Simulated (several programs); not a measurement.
## What each method gives for ZnGa₂Se₄ (I-4)

ZnGa₂Se₄ (I-4) from a database structure, relaxed with r2SCAN in the unnamed code, was computed with several methods. It is tetragonal, I-4 (No. 82); conventional cell a = 5.567 Å, c = 10.936 Å, 24.21 Å³ an atom. Zn has 4 Se at 2.47 Å; Ga has 4 Se at 2.42 Å; Se has 2 Ga at 2.42 Å and 1 Zn at 2.47 Å. Spin-unpolarised throughout; all numbers are computed.

```cif
data_structure
_symmetry_space_group_name_H-M 'I-4'
_symmetry_Int_Tables_number 82
_cell_length_a 5.5667
_cell_length_b 5.5667
_cell_length_c 10.9363
_cell_angle_alpha 90.000
_cell_angle_beta 90.000
_cell_angle_gamma 90.000
_cell_volume 338.89
loop_
_atom_site_label
_atom_site_type_symbol
_atom_site_symmetry_multiplicity
_atom_site_Wyckoff_symbol
_atom_site_fract_x
_atom_site_fract_y
_atom_site_fract_z
_atom_site_occupancy
Zn1 Zn 2 b 0.50000 0.50000 0.00000 1
Ga1 Ga 2 d 0.50000 0.00000 0.25000 1
Ga2 Ga 2 a 0.00000 0.00000 0.00000 1
Se1 Se 8 g 0.75703 0.26379 0.36776 1
```

Gaps and times are for a single point on this cell; volume and bulk modulus come from each method's own relaxation or energy curve at fixed shape, which is too stiff where a cell has free coordinates or axes. Times are rough, from shared hosts (Arm Neoverse N1; Arm Neoverse V1), and each method has its own mesh and cell size. A double dagger marks a value from a curve with shape and coordinates held. PM7 (MOPAC): levels, charges or heat of formation failed a check of plausibility, so no values are given. A star marks a curve whose lowest point is an end point. PM6 (MOPAC), PM7 (MOPAC), GFN1-xTB (tblite), GFN2-xTB (tblite) treat a cluster of cells at its zone centre, which samples few k points: where these miss a band edge, the gap comes out too large for that reason alone. Gaps from k meshes are read at a limited set of points (mesh, symmetry points, PBE's band edges), so each method's own least gap may be somewhat smaller. xTB and the PM methods were fitted mostly to molecules, and can miss a solid's gap by electronvolts. Minimal bases can be far off for gaps. Times of the plane-wave rungs are withheld (a dash), since they come from other jobs, hosts and meshes; the meshes of hybrids and Hartree-Fock don't converge their gaps to the digits shown. GLLB-SC's gap includes the derivative discontinuity. d marks a direct gap, i an indirect one (no mark: not told apart), a dash a value that wasn't computed or didn't pass its checks.

| method | kind | gap (eV) | own volume (Å³/atom) | bulk modulus (GPa) | atoms computed | processor time |
| --- | --- | --- | --- | --- | --- | --- |
| PM6 (MOPAC) | semi-empirical | 3.89 | – | – | cluster | – |
| PM7 (MOPAC) | semi-empirical | – | – | – | cluster | – |
| GFN1-xTB (tblite) | tight binding | 1.15 | 24.93‡ | 57‡ | cluster | – |
| GFN2-xTB (tblite) | tight binding | 3.14 | 27.06*‡ | – | cluster | – |
| light PBE (260 eV, its own mesh) | light plane-wave | 1.52 d | – | – | 7 | 8 s |
| PBE/SZV (CP2K) | small basis | 1.68 d | – | – | 7 | – |
| PBE | semilocal | 1.54 d | 25.05 | 55‡ | 7 | – |
| GLLB-SC (GPAW) | model potential | 2.60 | – | – | 7 | – |
| PBE/DZVP (CP2K) | small basis | 1.52 d | 25.40‡ | 52‡ | 7 | – |
| r2SCAN | semilocal | 2.04 d | 24.21 | 64‡ | 7 | – |
| PBE+SOC | semilocal | 1.41 d | – | – | 7 | – |
| HSE06 | hybrid | 2.52 d | – | – | 7 | – |
| PBE0 | hybrid | 3.15 d | – | – | 7 | – |

Against HSE06 (2.52 eV) the nearest gap at the points sampled is that of GLLB-SC (GPAW) (+0.09 eV) and the farthest that of PM6 (MOPAC) (+1.37 eV). HSE06 is only a yardstick of convenience, and nearness to it can be luck.

Volumes against r2SCAN's: PBE +3.5 %.

Only the rows marked +SOC include spin-orbit coupling.
